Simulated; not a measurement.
InTe under changes of volume

One of the cells (29.218 Å³/atom); the others are scaled copies at fixed shape and fractional positions:

```xyz
2
Lattice="0.0000 3.0800 3.0800 3.0800 0.0000 3.0800 3.0800 3.0800 0.0000" Properties=species:S:1:pos:R:3 pbc="T T T"
Te    3.0800    3.0800    3.0800
In    0.0000    0.0000    0.0000
```

* Program: an electronic-structure code
* Functional: PBE
* Potentials or basis: all-electron LAPW, scalar-relativistic
* Cutoff: 215 eV (chosen from the basis error)
* Basis error allowed: 0.0005 eV/atom
* k mesh: 8 × 8 × 8
* Occupations: fermi-dirac, width 0.05 eV
* Spin: no spin polarisation

| volume (Å³/atom) | energy over the lowest point (meV/atom) | pressure (GPa) |
| --- | --- | --- |
| 27.465 | ? | ? |
| 28.049 | 47.67 | 5.5 |
| 28.634 | 30.25 | 4.2 |
| 29.218 | 17.23 | 3.0 |
| 29.802 | 8.10 | 2.0 |
| 30.387 | 2.47 | 1.1 |
| 30.971 | 0.00 | 0.3 |

What does the run at 27.465 Å³/atom give?

Energy over the lowest point 70.08 meV/atom; pressure 6.9 GPa.

Worked out: A Birch-Murnaghan fit of order 3 (a polynomial in V^(-2/3)) to the other rows has its minimum at 31.18 Å³/atom, just outside them, with B0 = V·E''(V) = 40 GPa and B' = 4.7. It gives 69.92 meV/atom at 27.465 Å³/atom, against the run's 70.08, and -dE/dV = 6.8 GPa, against 6.9.

Energies are extrapolated to zero smearing.

Time and hardware: 7 timed runs behind this (PBE single point; inputs of 2 atoms) took 7.3 to 8 s of wall time each (median 7.4 s), on one thread of Arm Neoverse V2. Launch command: `dft run input.yaml --threads 1 --pin off --max-ram 2560MiB --backend cpu --events-out ev --progress --plain --runs-dir out`. The hosts were shared with other jobs. The program was a development build.
